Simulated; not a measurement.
# Mg3Si (Pmm2): notebook

Runs on Mg3Si. Level: PBEsol. Tasks: single point.

Program: an electronic-structure code. These are calculated values, not measurements. Logs are shortened: lines on timing, memory, paths and dates and some standing lists are left out, and cuts for length are marked.

## 1. Starting point

It takes space group Pmm2 (No. 25, orthorhombic). Conventional cell: a = 3.127 Å, b = 4.935 Å, c = 5.196 Å, α = 90.00°, β = 90.00°, γ = 90.00°. Around Si (site symmetry mm2) lie 10 Mg at 2.98 to 3.05 Å and 2 Si at 3.13 Å. Mg (site symmetry mm2) is surrounded by 10 Mg at 2.97 to 3.13 Å and 2 Si at 2.98 Å. Mg (site symmetry mm2) is surrounded by 8 Mg at 2.97 to 3.13 Å and 4 Si at 3.04 Å. Mg (site symmetry mm2) is surrounded by 4 Si at 3.02 to 3.05 Å and 8 Mg at 3.04 to 3.13 Å.

The cell comes from a database or a generator and needn't be the stable form of this composition.

## 2. Single point, PBEsol, 18.85 Å³/atom (volume scaled by 0.94)

The input, input.yaml:

```yaml
crystal:
  lattice:
    - [3.0634116381, 0.0, 0.0]
    - [0.0, 4.834445527, 0.0]
    - [0.0, 0.0, 5.0902595414]
  atoms:
    - { symbol: Si, position: [0.5, 0.0, 0.164367] }
    - { symbol: Mg, position: [0.5, 0.5, 0.841382] }
    - { symbol: Mg, position: [0.0, 0.5, 0.326476] }
    - { symbol: Mg, position: [0.0, 0.0, 0.667775] }
kpoints:
  mp_grid: { grid: [9, 6, 5] }
scf:
  occupations: { method: fermi_dirac, width: 0.05 }
hamiltonian:
  xc: pbesol
  pseudopotentials: { kind: all_electron, lapw: { basis_error: 0.001 } }
output:
  forces: true
  stress: true
  eigenvalues: true
```

Potentials or basis: all-electron LAPW, scalar-relativistic.

The run is started by

```console
$ dft run input.yaml --threads 2 --pin off --max-ram 8192MiB --backend cpu --events-out ev --progress --plain --runs-dir out
```

The program printed:

```text
Warning: RAYON_NUM_THREADS=2 ignored (pool sized by the plan → 2); use --threads N
LAPW: plane waves up to 6.050 Å⁻¹, error target 1.0e-3 eV per atom; small_component_spin mean_spin; Mg in spheres of 1.453 Å, 10 of its electrons in bands, Dirac shells []; Si in spheres of 1.453 Å, 12 of its electrons in bands, Dirac shells [] (how accurate: hamiltonian.pseudopotentials.lapw.basis_error, Limitations)
Engine: dft, aarch64-unknown-linux-gnu
Pseudopotentials: kind: all_electron
Pseudopotential: Si, LAPW, valence charge 12, lapw/all_electron/scalar/gaussian/Si, Koelling and Harmon's equation, gaussian nucleus
Pseudopotential: Mg, LAPW, valence charge 10, lapw/all_electron/scalar/gaussian/Mg, Koelling and Harmon's equation, gaussian nucleus
Functional definition: PBEsol
  exchange = pbesol_x
  correlation = pbesol_c
Crystal: 4 atoms, lattice volume = 75.386 Å³
Basis set: ecut = 139.44782339333605 eV, 273 PW (Γ), exchange–correlation at level 2
Bands: 26, of which v1, the nominal top of the filled ones, is band 21 counted from 1 (20 counted from 0)
Symmetry: 4 space group operations
Space group: Pmm2 (ITA 25), of the structure as read, at distance tolerance 4.2e-5 Å
k-points: 60 of 270 (time reversal used)
Non-local potential: Si, projectors of the file, none
Non-local potential: Mg, projectors of the file, none
Initial density: superposition of atomic densities (chi_scale 0.1, normalization cell, long waves kept (reshape's long-wave potential 0.03 eV rms))
Initial wavefunctions: plane waves of lowest kinetic energy (no species holds an atomic orbital)
Functional: x = pbesol(κ = 0.804, μ = 0.12345679012345678), c = pbesol(β = 0.046)
iter 1 solved again at ethr=1.93e-3 eV; its pass at ethr=1.00e-1 eV (dr2=8.11e-1 eV) is discarded
SCF iter   1: F=—  HF=-24196.787147 eV  |F-HF|=—  |Δ(HF+E_count)|=         —  Δρ=1.87e-2  dr2=8.12e-1  ethr=1.93e-3  ⟨swp⟩=2.0  Hψ=11049  notcnv=0
preconditioner: auto → Kerker (q_TF=auto, 2.475 Å⁻¹)  [metal: Δε(μ)=0.017 eV  Ē_g=6.831 eV  σ=0.050 eV  W_gap=0.09  n_scr=20 (ndim 8)  ℏωp=13.5 eV  f_vac=0.000  D(μ)=1.98/eV (n_scr^D=10)]
SCF iter   2: F=—  HF=-24196.621479 eV  |F-HF|=—  |Δ(HF+E_count)|=   1.66e-1  Δρ=1.10e-2  dr2=2.59e-1  ethr=1.93e-3  ⟨swp⟩=2.0  Hψ=4744  notcnv=0
SCF iter   3: F=—  HF=-24196.563731 eV  |F-HF|=—  |Δ(HF+E_count)|=   5.77e-2  Δρ=4.45e-3  dr2=4.19e-2  ethr=6.18e-4  ⟨swp⟩=2.1  Hψ=4753  notcnv=0
iter 4 solved again at ethr=1.47e-6 eV; its pass at ethr=9.99e-5 eV (dr2=6.16e-4 eV) is discarded
SCF iter   4: F=—  HF=-24196.557405 eV  |F-HF|=—  |Δ(HF+E_count)|=   6.33e-3  Δρ=8.12e-4  dr2=6.15e-4  ethr=1.47e-6  ⟨swp⟩=2.2  Hψ=7900  notcnv=0
SCF iter   5: F=—  HF=-24196.557022 eV  |F-HF|=—  |Δ(HF+E_count)|=   3.83e-4  Δρ=2.78e-4  dr2=9.55e-5  ethr=1.46e-6  ⟨swp⟩=2.0  Hψ=4481  notcnv=0
SCF iter   6: F=—  HF=-24196.557007 eV  |F-HF|=—  |Δ(HF+E_count)|=   1.51e-5  Δρ=1.01e-4  dr2=1.42e-5  ethr=2.27e-7  ⟨swp⟩=2.0  Hψ=4481  notcnv=0
SCF iter   7: F=—  HF=-24196.557006 eV  |F-HF|=—  |Δ(HF+E_count)|=   1.29e-6  Δρ=1.96e-5  dr2=5.97e-7  ethr=3.39e-8  ⟨swp⟩=2.0  Hψ=4481  notcnv=0
SCF iter   8: F=—  HF=-24196.557005 eV  |F-HF|=—  |Δ(HF+E_count)|=   3.11e-7  Δρ=9.96e-6  dr2=1.44e-7  ethr=1.42e-9  ⟨swp⟩=2.0  Hψ=4481  notcnv=0
SCF iter   9: F=-24196.557005 eV  HF=-24196.557005 eV  |F-HF|=1.77e-8  |Δ(HF+E_count)|=   2.74e-8  Δρ=3.30e-6  dr2=2.47e-8  ethr=3.42e-10  ⟨swp⟩=2.0  Hψ=4481  notcnv=0
SCF 1 converged in 9 iterations: F = -24196.557005 eV  dr2 = 2.47e-8
SCF converged after 9 iterations
Free energy (F): -24196.557005 eV
Harris-Foulkes:  -24196.557005 eV  (|F-HF|=1.77e-8)
Internal energy: -24196.541187 eV  (E = F + TS)
E sigma→0 (E₀):  -24196.549096 eV
Entropy (-TS):   -0.015818 eV (-3.954 meV/atom)
Fermi energy:    7.487789 eV
--- Per-component energies (eV) ---
  E_band       = -1753.410706
  E_kinetic    = 24236.897120
  E_xc         = -1860.686756
  E_electrostatic = -46572.751551  (all electrons and nuclei)
  E_smearing   = -0.015818  (= −TS)
  E_closure    = 0.000000  (closes the sum)
  E_atoms      = -24186.004445  (free atoms, spherical and without spin; not in F)
  Σ components = -24196.557005   (vs F -24196.557005, Δ=0.00e0)
  Basis errors (estimates in eV, not in F): energy 2.6e-4 per atom: plane waves 2.2e-4 (1.2e-4 summed), levels above the bands 2.1e-28, relativity 2.1e-8, radial functions 4.0e-5, core shells 1.4e-11; eigenvalues (radial functions only) 1.1e-6; not estimated: angular momenta, meshes, grids; target (lapw.basis_error) 1.0e-3; muffin-tin radii Mg 1.453 Å, Si 1.453 Å
--- Forces (eV/Å), atoms counted from 1 ---
  atom   1  Si     0.00000000     0.00000000    -0.00052919
  atom   2  Mg     0.00000000     0.00000000    -0.02397882
  atom   3  Mg     0.00000000     0.00000000    -0.00576754
  atom   4  Mg     0.00000000     0.00000000     0.03026736
  max |Σ_I F_I| component: 8.19e-6 eV/Å
--- Stress (GPa, compression-positive) ---
        1.245264       0.000000       0.000000
        0.000000       1.630856       0.000000
        0.000000       0.000000       2.605412
  P = ⅓ Tr σ = 1.8272 GPa (18.272 kbar)
--- Band table (eV; the first three rows and the last of 60) ---
  k-point 0: bands = ["-126.4728", "-82.7847", "-82.7476", "-82.7442", "-68.2040", "-68.1882", "-67.9962", "-35.1622", "-35.1595", "-35.1451", "-35.1380", "-35.1289", "-35.1260", "-34.9474", "-34.9466", "-34.9272", "-2.3174", "3.4002", "3.9213", "4.2321", "5.6989", "9.4687", "10.3089", "10.4687", "10.9906", "11.6614"]
  k-point 1: bands = ["-126.4728", "-82.7847", "-82.7476", "-82.7442", "-68.2040", "-68.1882", "-67.9962", "-35.1619", "-35.1583", "-35.1450", "-35.1382", "-35.1289", "-35.1260", "-34.9487", "-34.9466", "-34.9273", "-2.1682", "2.0441", "4.3835", "4.8798", "6.5842", "8.1176", "9.0398", "11.7230", "12.2843", "12.6359"]
  k-point 2: bands = ["-126.4728", "-82.7847", "-82.7476", "-82.7442", "-68.2039", "-68.1882", "-67.9962", "-35.1615", "-35.1564", "-35.1449", "-35.1386", "-35.1290", "-35.1260", "-34.9507", "-34.9466", "-34.9274", "-1.8546", "0.9413", "4.7213", "5.5861", "6.9144", "6.9807", "9.8051", "11.8337", "12.6291", "14.3245"]
  k-point 59: bands = ["-126.4728", "-82.7855", "-82.7476", "-82.7442", "-68.2021", "-68.1866", "-67.9945", "-35.1725", "-35.1617", "-35.1534", "-35.1514", "-35.1388", "-35.1235", "-34.9518", "-34.9471", "-34.9453", "1.2412", "3.9877", "4.4091", "4.8536", "5.7530", "6.9103", "7.3598", "7.8445", "12.2359", "14.0892"]
```

It took 11 s on 2 threads of Arm Neoverse V2, shared host; peak memory 0.34 GiB.

Results:

```
Free energy            : -24196.5570 eV
Pressure               : 1.8 GPa
Largest force          : 0.030 eV/Å
Band gap on the k mesh : none (metal or under the smearing width)
```

## 3. Single point, PBEsol, 19.25 Å³/atom (volume scaled by 0.96)

input.yaml: that of step 2 with these lines changed.

```diff
@@ -2,5 +2,5 @@
   lattice:
-    - [3.0634116381, 0.0, 0.0]
-    - [0.0, 4.834445527, 0.0]
-    - [0.0, 0.0, 5.0902595414]
+    - [3.0849856703, 0.0, 0.0]
+    - [0.0, 4.8684920398, 0.0]
+    - [0.0, 0.0, 5.1261076207]
   atoms:
```

Potentials or basis: all-electron LAPW, scalar-relativistic.

The run is started by

```console
$ dft run input.yaml --threads 2 --pin off --max-ram 8192MiB --backend cpu --events-out ev --progress --plain --runs-dir out
```

It took 11 s on 2 threads of Arm Neoverse V2, shared host; peak memory 0.34 GiB.

Results (log left out):

| Property | Result |
| --- | --- |
| Free energy | -24196.5696 eV |
| Pressure | 0.7 GPa |
| Largest force | 0.032 eV/Å |
| Band gap on the k mesh | none (metal or under the smearing width) |

## 4. Single point, PBEsol, 19.65 Å³/atom (volume scaled by 0.98)

input.yaml: that of step 3 with these lines changed.

```diff
@@ -2,5 +2,5 @@
   lattice:
-    - [3.0849856703, 0.0, 0.0]
-    - [0.0, 4.8684920398, 0.0]
-    - [0.0, 0.0, 5.1261076207]
+    - [3.1062621058, 0.0, 0.0]
+    - [0.0, 4.902068908, 0.0]
+    - [0.0, 0.0, 5.1614612042]
   atoms:
```

The run is started by

```console
$ dft run input.yaml --threads 2 --pin off --max-ram 8192MiB --backend cpu --events-out ev --progress --plain --runs-dir out
```

Wall time 11 s (2 threads of Arm Neoverse V2, shared host); peak memory 0.33 GiB.

The run converged. Its results:

| Property | Result |
| --- | --- |
| Free energy | -24196.5717 eV |
| Pressure | -0.3 GPa |
| Largest force | 0.034 eV/Å |
| Band gap on the k mesh | none (metal or under the smearing width) |

## 5. Single point, PBEsol, 20.05 Å³/atom

input.yaml: that of step 4 with these lines changed.

```diff
@@ -2,5 +2,5 @@
   lattice:
-    - [3.1062621058, 0.0, 0.0]
-    - [0.0, 4.902068908, 0.0]
-    - [0.0, 0.0, 5.1614612042]
+    - [3.127251, 0.0, 0.0]
+    - [0.0, 4.935192, 0.0]
+    - [0.0, 0.0, 5.196337]
   atoms:
```

The run is started by

```console
$ dft run input.yaml --threads 2 --pin off --max-ram 8192MiB --backend cpu --events-out ev --progress --plain --runs-dir out
```

Run time: 11 s. Hardware: 2 threads of Arm Neoverse V2, shared host; peak memory 0.34 GiB.

The run converged. Its results:

```
Free energy            : -24196.5642 eV
Pressure               : -1.2 GPa
Largest force          : 0.035 eV/Å
Band gap on the k mesh : none (metal or under the smearing width)
```

## 6. Single point, PBEsol, 20.45 Å³/atom (volume scaled by 1.02)

input.yaml: that of step 5 with these lines changed.

```diff
@@ -2,5 +2,5 @@
   lattice:
-    - [3.127251, 0.0, 0.0]
-    - [0.0, 4.935192, 0.0]
-    - [0.0, 0.0, 5.196337]
+    - [3.1479618751, 0.0, 0.0]
+    - [0.0, 4.9678763432, 0.0]
+    - [0.0, 0.0, 5.2307508307]
   atoms:
```

Potentials or basis: all-electron LAPW, scalar-relativistic.

The run is started by

```console
$ dft run input.yaml --threads 2 --pin off --max-ram 8192MiB --backend cpu --events-out ev --progress --plain --runs-dir out
```

Wall time 10 s (2 threads of Arm Neoverse V2, shared host); peak memory 0.33 GiB.

The run converged. Its results:

- Free energy: -24196.5483 eV
- Pressure: -2.0 GPa
- Largest force: 0.036 eV/Å
- Band gap on the k mesh: none (metal or under the smearing width)

## 7. Single point, PBEsol, 20.85 Å³/atom (volume scaled by 1.04)

input.yaml: that of step 6 with these lines changed.

```diff
@@ -2,5 +2,5 @@
   lattice:
-    - [3.1479618751, 0.0, 0.0]
-    - [0.0, 4.9678763432, 0.0]
-    - [0.0, 0.0, 5.2307508307]
+    - [3.1684037588, 0.0, 0.0]
+    - [0.0, 5.0001361845, 0.0]
+    - [0.0, 0.0, 5.264717697]
   atoms:
```

The run is started by

```console
$ dft run input.yaml --threads 2 --pin off --max-ram 8192MiB --backend cpu --events-out ev --progress --plain --runs-dir out
```

Run time: 10 s. Hardware: 2 threads of Arm Neoverse V2, shared host; peak memory 0.33 GiB.

Results (log left out):

```yaml
Free_energy: -24196.5246 eV
Pressure: -2.7 GPa
Largest_force: 0.037 eV/Å
Band_gap_on_the_k_mesh: none (metal or under the smearing width)
```

## 8. Single point, PBEsol, 21.25 Å³/atom (volume scaled by 1.06)

input.yaml: that of step 7 with these lines changed.

```diff
@@ -2,5 +2,5 @@
   lattice:
-    - [3.1684037588, 0.0, 0.0]
-    - [0.0, 5.0001361845, 0.0]
-    - [0.0, 0.0, 5.264717697]
+    - [3.1885852185, 0.0, 0.0]
+    - [0.0, 5.0319850443, 0.0]
+    - [0.0, 0.0, 5.2982518348]
   atoms:
```

The run is started by

```console
$ dft run input.yaml --threads 2 --pin off --max-ram 8192MiB --backend cpu --events-out ev --progress --plain --runs-dir out
```

It took 11 s on 2 threads of Arm Neoverse V2, shared host; peak memory 0.33 GiB.

The run converged. Its results:

| Quantity | Value |
| --- | --- |
| Free energy | -24196.4940 eV |
| Pressure | -3.4 GPa |
| Largest force | 0.040 eV/Å |
| Band gap on the k mesh | none (metal or under the smearing width) |

## 9. The reference run

An earlier run on the cell as given: functional PBEsol; potentials or basis all-electron LAPW, scalar-relativistic; cutoff 131 eV (chosen from the basis error); basis error allowed 0.001 eV/atom; k mesh 9 × 6 × 5; occupations fermi-dirac, width 0.05 eV; no spin polarisation.

* Pressure: -1.2 GPa
* Largest force: 0.035 eV/Å
* Band gap on the k mesh: none (metal or under the smearing width)
* Loewdin charges: Si -1.50; Mg +0.76, +0.91, +0.90 e
